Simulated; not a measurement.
# Structures of ZrO: which is lowest?

Plane-wave DFT with scalar-relativistic PAW potentials, cutoff 420 eV, Γ-centred meshes chosen by cell and gap, Gaussian smearing with energies taken to zero width. Every cell was relaxed (cell and atoms) in a run of its own, within the symmetry of its start. Functional: PBE.

Relaxed structures (starts from databases or built by putting these elements on another compound's sites):
A. P4/nmm, 4 atoms in the computed cell, a = 3.630 Å, c = 4.873 Å; sites (symmetry × multiplicity) Zr 4mm × 2, O -4m2 × 2; start: built
B. Fm-3m, 2 atoms in the computed cell, a = 4.597 Å; sites (symmetry × multiplicity) Zr m-3m × 4, O m-3m × 4; start: built
C. P-62m, 6 atoms in the computed cell, a = 5.314 Å, c = 3.196 Å; sites (symmetry × multiplicity) Zr -6.. × 2 + -62m × 1, O m2m × 3; start: built

Problem. Rank them by energy. Could pressure change the order?

Solution.
| structure | group | E − E(lowest) (meV/atom) | V (Å³/atom) | gap on mesh (eV) |
| --- | --- | --- | --- | --- |
| C | P-62m | 0.0 | 13.02 | 0.00 |
| A | P4/nmm | 262 | 16.06 | 0.00 |
| B | Fm-3m | 388 | 12.14 | 0.00 |

C is lowest, 262 meV/atom under A. B is denser by 0.88 Å³/atom, so pressure favours it: ΔE/ΔV, with ΔE in eV and 1 eV/Å³ = 160.2 GPa, gives about 70 GPa for equal enthalpy if both cells were rigid; at such pressures compression changes ΔV much, so this is a scale only. Other structures may lie lower than all of these, and vibrations aren't counted.

Time and hardware: 3 timed runs behind this (PBE cell relaxation; inputs of 2 to 6 atoms) took 12 to 48 s of wall time each, on one thread of various AMD EPYC and Intel Xeon processors. Launch command: `dft run input.yaml --threads 1 --pin off --max-ram 2560MiB --backend cpu --events-out ev --progress --plain --runs-dir out`. The hosts were shared, and the program was a development build.
